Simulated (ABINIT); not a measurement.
Wanted: the native input for an ABINIT 10.8.3 (patched build) run.

```yaml
Task: band structure
Functional: PBEsol
Potentials_or_basis: JTH PAW PBE v2.0
Cutoff: 408 eV
k_mesh: 8 × 8 × 8
Occupations: fermi-dirac, width 0.05 eV
Spin: no spin polarisation
Fine-grid_cutoff: 816.342 eV
Exchange_and_correlation_inside_the_PAW_spheres: full angular mesh (pawxcdev 0, this build's default; the released program takes 1)
```

Crystal: YSb.

```
CELL_PARAMETERS angstrom
0.00000 3.09500 3.09500
3.09500 0.00000 3.09500
3.09500 3.09500 0.00000
ATOMIC_POSITIONS crystal
Sb 0.00000 0.00000 0.00000
Y 0.50000 0.50000 0.50000
```

These files were run (other wordings do the same):

run.abi

```
ndtset 2

pp_dirpath "./"
pseudos "Sb.GGA_PBE-JTH.xml, Y.GGA_PBE-JTH.xml"

acell 3*1.0
rprim
     0.0000000000     5.8487023557     5.8487023557
     5.8487023557     0.0000000000     5.8487023557
     5.8487023557     5.8487023557     0.0000000000
ntypat 2
znucl 51 39
natom 2
typat 1 2
xred
     0.0000000000     0.0000000000     0.0000000000
     0.5000000000     0.5000000000     0.5000000000

ecut 408.170794 eV
pawecutdg 30.0

ixc -116133

occopt 3
tsmear 0.05 eV

nstep 100

iomode 3
prtwf 0
prteig 0
prtebands 0
enunit 1
prtden1 1

kptopt1 1
ngkpt1 8 8 8
nshiftk1 1
shiftk1 0.0 0.0 0.0
nband1 17
tolvrs1 1.0e-9

iscf2 -2
getden2 1
nband2 21
nbdbuf2 2
tolwfr2 1.0e-12
kptopt2 -9
ndivsm2 5
prteig2 1
prtvol2 -3
kptbounds2
     0.0000000000     0.0000000000     0.0000000000
     0.5000000000     0.0000000000     0.5000000000
     0.5000000000     0.2500000000     0.7500000000
     0.3750000000     0.3750000000     0.7500000000
     0.0000000000     0.0000000000     0.0000000000
     0.5000000000     0.5000000000     0.5000000000
     0.6250000000     0.2500000000     0.6250000000
     0.5000000000     0.2500000000     0.7500000000
     0.5000000000     0.5000000000     0.5000000000
     0.3750000000     0.3750000000     0.7500000000
```

Potentials or basis: JTH PAW PBE v2.0.

Command:

```console
$ abinit run.abi > log 2>&1
```

Results of the run:

```yaml
Band_gap_on_the_k_mesh: none (metal or under the smearing width)
Valence_electrons_inside_the_program's_atomic_spheres: Sb 12.60; Y 8.02
```

Caveat: spin-orbit coupling is left out, which moves the levels of the heavy elements.

Wall time 54 s on 1 thread of Arm Neoverse V2 (shared host), peak memory 0.13 GiB.
